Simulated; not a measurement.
How far is PAW off for LaOF?

```
CELL_PARAMETERS angstrom
2.02650 1.17000 6.74000
-2.02650 1.17000 6.74000
0.00000 -2.34000 6.74000
ATOMIC_POSITIONS crystal
La 0.24216 0.24216 0.24216
La 0.75784 0.75784 0.75784
O 0.12227 0.12227 0.12227
O 0.87773 0.87773 0.87773
F 0.36998 0.36998 0.36998
F 0.63002 0.63002 0.63002
```

Atom numbers follow the list: La1, La2, O3, O4, F5, F6.

The cell is COD entry 7037054, as deposited and not checked against the literature; nothing was relaxed.

Spin–orbit coupling is left out, though it moves levels of the heavy atoms by tenths of an eV or more.

All numbers are computed: DFT, PBE, PAW with the program's default frozen-core files, scalar-relativistic; DFT, PBE, all-electron PAW with datasets made for the crystal, scalar-relativistic; DFT, PBE, all-electron LAPW, scalar-relativistic.

For PAW: a Γ-centred 7×7×7 k mesh, Fermi–Dirac smearing of 0.02 eV, cutoff 420 eV, no spin polarisation. The crystal-made all-electron datasets (AE datasets) take a cutoff of 320 eV at this cell. LAPW targets a basis error of 1 meV/atom. The runs share mesh, smearing and spin set-up. Plane-wave (PAW) pressures include the program's estimate of the Pulay term.

Stress and pressure are positive in compression.

Levels count from the top of the valence band.

```json
{"quantity": "pressure (GPa)", "PAW": "1.21", "AE datasets": "1.23", "LAPW": "1.24"}
{"quantity": "stress xx (GPa)", "PAW": "1.14", "AE datasets": "1.17", "LAPW": "1.17"}
{"quantity": "stress zz (GPa)", "PAW": "1.35", "AE datasets": "1.37", "LAPW": "1.37"}
{"quantity": "force on La1, z (eV/Å)", "PAW": "-0.158", "AE datasets": "-0.157", "LAPW": "-0.157"}
{"quantity": "force on O3, z (eV/Å)", "PAW": "0.065", "AE datasets": "0.066", "LAPW": "0.066"}
{"quantity": "force on F5, z (eV/Å)", "PAW": "0.068", "AE datasets": "0.066", "LAPW": "0.066"}
{"quantity": "band gap (eV)", "PAW": "4.230", "AE datasets": "4.232", "LAPW": "4.232"}
{"quantity": "highest filled level at H0 (eV)", "PAW": "-0.012", "AE datasets": "-0.012", "LAPW": "-0.012"}
{"quantity": "lowest empty level at H0 (eV)", "PAW": "4.243", "AE datasets": "4.246", "LAPW": "4.246"}
{"quantity": "highest filled level at F (eV)", "PAW": "-0.421", "AE datasets": "-0.421", "LAPW": "-0.421"}
{"quantity": "lowest empty level at F (eV)", "PAW": "4.528", "AE datasets": "4.535", "LAPW": "4.535"}
{"quantity": "highest filled level at S2 (eV)", "PAW": "-0.003", "AE datasets": "-0.004", "LAPW": "-0.004"}
{"quantity": "lowest empty level at S2 (eV)", "PAW": "4.233", "AE datasets": "4.235", "LAPW": "4.236"}
```

PAW's pressure differs from the LAPW value by -0.02 GPa.

Run times: 3 timed runs behind this (inputs of 6 atoms) took 25 to 44 s of wall time each, on 2 threads (processor not recorded). The program was a development build.
